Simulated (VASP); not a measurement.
Here is a VASP 6.6.1 calculation.

Contents of INCAR:

```
  PREC = Accurate
  ENCUT = 520
  EDIFF = 1E-7
  ISMEAR = -1
  SIGMA = 0.05
  LREAL = F
  LASPH = T
  NELM = 100
  ALGO = Normal
  ISIF = 2
  LWAVE = F
  LCHARG = F
  ISPIN = 2
  MAGMOM = 4 0 0 0 0
  LORBIT = 11
  LMAXMIX = 4
  GGA = PE
  NBANDS = 26
```

File KPOINTS:

```
regular mesh
0
Gamma
  9 9 6
```

Contents of POSCAR:

```
MnH2O2
1.0
    3.6067629179      0.0000000000      0.0000000000
   -1.8033814590      3.1235483124      0.0000000000
    0.0000000000      0.0000000000      4.4675370000
Mn O H
1 2 2
Direct
    0.3333333333      0.6666666667      0.9772430000
    0.6666666667      0.3333333333      0.2069390000
    0.0000000000      0.0000000000      0.7957940000
    0.6666666667      0.3333333333      0.4254620000
    0.0000000000      0.0000000000      0.0170370000
```

Potentials or basis: VASP PAW PBE potentials, release 64 (Mn_pv, O, H).

The run is started by

```sh
$ cat potpaw_PBE.64/Mn_pv/POTCAR potpaw_PBE.64/O/POTCAR potpaw_PBE.64/H/POTCAR > POTCAR
$ mpirun -np 1 vasp_std > vasp.out
```

(1) What does it give for the largest force?

(2) Estimate the pressure.

(3) What does it give for the band gap on the k mesh?

(4) Predict the site moments.

Answers

(1) 0.209 eV/Å.

(2) -0.7 GPa.

(3) 0.79 eV, indirect (least direct gap 0.87 eV).

(4) Mn +4.52; O +0.08, +0.10; H +0.01, +0.00 μB.

Caveat: an odd mesh through Γ misses points on the zone boundary, where band edges often lie; a cell with one magnetic atom can't hold antiferromagnetic order, which such compounds often take.

The PBE single point behind this (5 atoms in its input) took 73 s on one MPI rank of Intel Xeon 6975P-C (Granite Rapids). The host was shared with other jobs.
